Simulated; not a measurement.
Crystal: BP.

```xyz
4
Lattice="3.1883 0.0000 0.0000 -1.5942 2.7612 0.0000 0.0000 0.0000 5.2901" Properties=species:S:1:pos:R:3 pbc="T T T"
P     0.0000    1.8408    1.9816
P     1.5942    0.9204    4.6267
B     0.0000    1.8408    0.0022
B     1.5942    0.9204    2.6472
```

Measurements of this composition are mostly on another form, of space group No. 216.

Program: an electronic-structure code. Alike in all runs: task band structure; potentials or basis built-in PAW; no spin polarisation; cell as given; k mesh 10 × 10 × 5; smearing fermi-dirac 0.05 eV.

Task: Order these runs on this cell by their band gap on the k mesh, lowest first.
A. level r2SCAN; cutoff (eV) 500
B. level PBEsol; cutoff (eV) 420
C. level PBE; cutoff (eV) 420

Result: B (1.01 eV), C (1.17 eV), A (1.33 eV).

Caveats: the k mesh misses the band edges, so the gap on the mesh is wider than the one along the path.

Run times: 3 timed runs behind this (inputs of 4 atoms) took 5 to 12 s of wall time each, on one thread of Intel Xeon at 2.3 GHz. The hosts were shared, so the times are rough. The program was a development build.
